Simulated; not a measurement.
An input for V2H

System: V2H, the coordinates of a database entry, unrelaxed (space group C2/m); the cell holds 3 atoms. Forces or pressure are large there, so the entry is far from the computed equilibrium and may be faulty or of a sample under other conditions. Source: COD entry 2300580; it may be a high-temperature, high-pressure or metastable form.

Theory: DFT, PBE, PAW, plane waves, scalar-relativistic.

```yaml
crystal:
  lattice:
    - [2.23, -1.5, 0.0]
    - [2.23, 1.5, 0.0]
    - [-0.42747, 0.0, 4.43947]
  atoms:
    - { symbol: V, position: [0.75, 0.75, 0.75], spin: 2.0 }
    - { symbol: V, position: [0.25, 0.25, 0.25], spin: 2.0 }
    - { symbol: H, position: [0.5, 0.5, 0.0] }
magnetization:
  spin_polarized: true
hamiltonian:
  xc: pbe
  pseudopotentials: { kind: paw }
basis:
  ecutwfc: 420
kpoints:
  mp_grid: { grid: [9, 9, 5] }
scf:
  occupations: { method: gaussian, width: 0.05 }
  lower_state_search: "off"
  n_extra_bands: 1
  max_iter: 80
output:
  forces: true
  stress: true
```

Only one magnetic start was run, with no search, so the state need not be the lowest.

Launched as:
```sh
dft run input.yaml --threads 2 --pin off --max-ram 5120MiB --backend cpu --events-out ev --progress --plain --runs-dir out
```

Machine: 2 threads of Arm Neoverse V2 (shared host).

Task: Does the program run this input?

Result: No, it refuses it: inconsistent input (scf.n_extra_bands): n_bands = 15 cannot host the net starting moment |Σ_I m_I| = 4.0000 μB: with N_el = 27 the majority spin channel must hold (N_el + |M|)/2 = 15.5000 electrons at no more than one per band — at least 16 bands (15 bands cap the reachable moment at 2·n_bands − N_el = 3.0000 μB) [...]

Task: What has to change?

Result: The setting at fault is “1 band beyond the filled ones”: with Gaussian smearing of 0.05 eV and the automatic number of bands the same cell converges in 19 iterations, non-magnetic, no gap on the k-mesh. Changes that cure it: 12 bands beyond the filled ones (19 iterations).
